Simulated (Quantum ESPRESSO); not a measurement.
**AlAs in Quantum ESPRESSO: convergence with k mesh**

The system is AlAs.

```xyz
2
Lattice="0.0000 2.8304 2.8304 2.8304 0.0000 2.8304 2.8304 2.8304 0.0000" Properties=species:S:1:pos:R:3 pbc="T T T"
As    4.2456    4.2456    4.2456
Al    0.0000    0.0000    0.0000
```

| Quantity | Value |
| --- | --- |
| Program | Quantum ESPRESSO 7.5 |
| Task | single point |
| Functional | PBE |
| Potentials or basis | GBRV 1.5 PBE |
| Cutoff | 612 eV |
| Density cutoff | 4898 eV |
| k mesh | 1 × 1 × 1 |
| Occupations | fermi-dirac, width 0.1 eV |
| Spin | no spin polarisation |

These are the settings of the first run; the series varies k mesh, with any setting tied to it.

Hardware: 1 thread of Intel(R) Xeon(R) 6975P-C (Granite Rapids), with other jobs on the host.

```csv
k mesh,"energy less the tightest run, at zero smearing (meV/atom)",pressure (GPa),gap on the mesh (eV),SCF cycles,CPU time (s),peak memory (GiB)
1 × 1 × 1,7186.85,32.04,1.968,11,4.8,0.17
2 × 2 × 2,998.71,8.12,1.255,8,3.9,0.17
4 × 4 × 4,59.15,3.12,1.405,8,4.7,0.17
5 × 5 × 5,18.20,2.89,1.630,8,4.8,0.17
6 × 6 × 6,6.10,2.83,1.426,7,5.2,0.17
7 × 7 × 7,2.16,2.81,1.537,7,5.6,0.18
8 × 8 × 8,0.78,2.81,1.429,8,7.1,0.18
10 × 10 × 10,0.08,2.81,1.430,8,9,0.18
11 × 11 × 11,0.00,2.81,1.475,8,10,0.18
```

Against the tightest run, the energy stays within 1 meV/atom from 8 × 8 × 8 on; the pressure stays within 0.1 GPa from 5 × 5 × 5 on. Not settled before the last step: the gap on the mesh (to 0.01 eV). Meshes of other sizes hit other points, so gaps and Fermi surfaces needn't settle smoothly. The tightest run that finished is the yardstick and may itself not be fully converged.

Caveat, for the tightest run too: an odd mesh through Γ misses points on the zone boundary, where band edges often lie.
